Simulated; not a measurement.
The cell is CaGaSiH (started from an entry of an open crystallographic database) with hydrogen sites as listed; cell and atoms were relaxed with r2SCAN. Space group P3m1 (No. 156), trigonal; a = 4.068 Å, c = 4.751 Å in the conventional setting, 17.02 Å³ an atom. Around Ca lie 3 H at 2.38 Å and 6 Si at 3.14–3.56 Å; around Ga lie 1 H at 1.73 Å and 3 Si at 2.42 Å; around Si lie 3 Ga at 2.42 Å and 6 Ca at 3.14–3.56 Å; around H lie 1 Ga at 1.73 Å and 3 Ca at 2.38 Å.

4 runs of the program on this cell differ in the functional (and in the settings that go with it). Levels are in eV from each run's valence top; v1 is the last filled band, c1 the first empty one.

Run A, mean stress +0.6 GPa (compression positive):

| point | v2 | v1 | c1 | c2 |
| --- | --- | --- | --- | --- |
| Γ | -0.79 | -0.79 | 1.76 | 3.62 |
| M | -2.20 | -1.07 | 0.75 | 2.09 |
| K | -3.37 | -0.96 | 1.06 | 2.88 |
| A | -0.24 | 0.00 | 2.14 | 2.14 |

Run B, mean stress -3.5 GPa (compression positive):

| point | v2 | v1 | c1 | c2 |
| --- | --- | --- | --- | --- |
| Γ | -0.91 | -0.91 | 0.95 | 2.82 |
| M | -2.11 | -1.13 | 0.11 | 1.31 |
| K | -3.08 | -1.03 | 0.34 | 2.03 |
| A | -0.35 | 0.00 | 1.28 | 1.28 |

Run C, mean stress +0.5 GPa (compression positive):

| point | v2 | v1 | c1 | c2 |
| --- | --- | --- | --- | --- |
| Γ | -0.80 | -0.80 | 2.38 | 4.28 |
| M | -2.23 | -1.09 | 1.36 | 2.74 |
| K | -3.43 | -0.98 | 1.68 | 3.53 |
| A | -0.23 | 0.00 | 2.77 | 2.77 |

Run D, mean stress 0.0 GPa (compression positive):

| point | v2 | v1 | c1 | c2 |
| --- | --- | --- | --- | --- |
| Γ | -0.79 | -0.79 | 1.43 | 3.18 |
| M | -2.12 | -1.05 | 0.49 | 1.79 |
| K | -3.21 | -0.96 | 0.74 | 2.56 |
| A | -0.26 | 0.00 | 1.67 | 1.67 |

Question: Match the runs to LDA, r2SCAN, HSE06, PBE0.

Answer: A is HSE06, B is LDA, C is PBE0, D is r2SCAN. In order of the gap: LDA 0.11, r2SCAN 0.49, HSE06 0.75, PBE0 1.36 eV.

The values are computed, spin-unpolarised, and not measurements.

The program warns that its thresholds are loose for a hybrid's stress.

Gaps or overlaps of about a tenth of an eV are at the limit of these meshes: between the points read a gap can be smaller or closed.

The meshes of the hybrids are coarse, so their gaps aren't converged to the digits shown.

Wall times with 4 atoms in the input: LDA single point, 15 s; PBE band structure, 18 s; PBE relaxation, 18 s; r2SCAN single point, 39 s; r2SCAN relaxation, 48 s; HSE06 single point, 2.9 min; PBE0 single point, 3 min. They ran on 2 threads of Arm Neoverse N1. Launch command: `dft run input.yaml --threads 2 --pin off --max-ram 2211MiB --backend cpu --events-out ev --progress --plain --runs-dir out`. This isn't a like-for-like benchmark. The hosts were shared, and the program was a development build.
